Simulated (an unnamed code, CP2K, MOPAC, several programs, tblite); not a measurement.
# Many methods on one cell: SrZn2Sb2 (P-3m1)

A 5-atom cell of SrZn2Sb2 started from a crystallographic database, relaxed with r2SCAN in the unnamed code, was computed with several methods. The symmetry is P-3m1 (No. 164, trigonal); a = 4.518 Å, c = 7.706 Å in the conventional setting, 27.25 Å³ an atom. Sr has 6 Sb at 3.35 Å; Zn has 4 Sb at 2.71–2.79 Å; Sb has 4 Zn at 2.71–2.79 Å and 3 Sr at 3.35 Å. The values are computed, spin-unpolarised, and not measurements.

```
Sr Zn Sb
1.0
     4.51808    0.00000    0.00000
    -2.25904    3.91277    0.00000
     0.00000    0.00000    7.70644
Sr Zn Sb
1 2 2
Direct
  0.00000 0.00000 0.00000
  0.33333 0.66667 0.63360
  0.66667 0.33333 0.36640
  0.33333 0.66667 0.27203
  0.66667 0.33333 0.72797
```

Gaps and times are for a single point on this cell; volume and bulk modulus come from each method's own relaxation or energy curve at fixed shape, which is too stiff where a cell has free coordinates or axes. Times are rough, from shared hosts (Arm Neoverse V1), and each method has its own mesh and cell size. A double dagger marks a value from a curve with shape and coordinates held. GFN1-xTB (tblite) and PM6 (MOPAC) and PM7 (MOPAC): levels, charges or heat of formation failed a check of plausibility, so no values are given. PM6 (MOPAC), PM7 (MOPAC), GFN1-xTB (tblite), GFN2-xTB (tblite) treat a cluster of cells at its zone centre, which samples few k points: where these miss a band edge, the gap comes out too large for that reason alone. Gaps from k meshes are read at a limited set of points (mesh, symmetry points, PBE's band edges), so each method's own least gap may be somewhat smaller. xTB and the PM methods were fitted mostly to molecules, and can miss a solid's gap by electronvolts. Minimal bases can be far off for gaps. d marks a direct gap, i an indirect one (no mark: not told apart), a dash a value that wasn't computed or didn't pass its checks.

| method | kind | gap (eV) | own volume (Å³/atom) | bulk modulus (GPa) | atoms computed | processor time |
| --- | --- | --- | --- | --- | --- | --- |
| light PBE (260 eV, its own mesh) | light plane-wave | overlap 0.32 | – | – | 5 | 2.6 s |
| GFN1-xTB (tblite) | tight binding | – | – | – | 90 | – |
| PBE | semilocal | overlap 0.35 | 27.92 | 44‡ | 5 | 13 s |
| PBE/SZV (CP2K) | small basis | 0.43 i | 29.50‡ | 46‡ | 5 | – |
| PM6 (MOPAC) | semi-empirical | – | – | – | 90 | – |
| GFN2-xTB (tblite) | tight binding | 5.11 | – | – | 90 | – |
| r2SCAN | semilocal | overlap 0.03 | 27.25 | 50‡ | 5 | 25 s |
| PM7 (MOPAC) | semi-empirical | – | – | – | 90 | – |
| PBE/DZVP (CP2K) | small basis | overlap 0.31 | 28.41‡ | 44‡ | 5 | – |

Volumes against r2SCAN's: PBE +2.5 %.

With PBE and r2SCAN the bands overlap or touch, or nearly. Semilocal functionals can close a real gap, so this doesn't show a metal; small gaps of other methods may in turn close between the points read or with spin-orbit coupling, and the solid may be a semimetal.

No spin-orbit coupling is included; it can move band edges with weight on the heavy atoms by tenths of an eV.
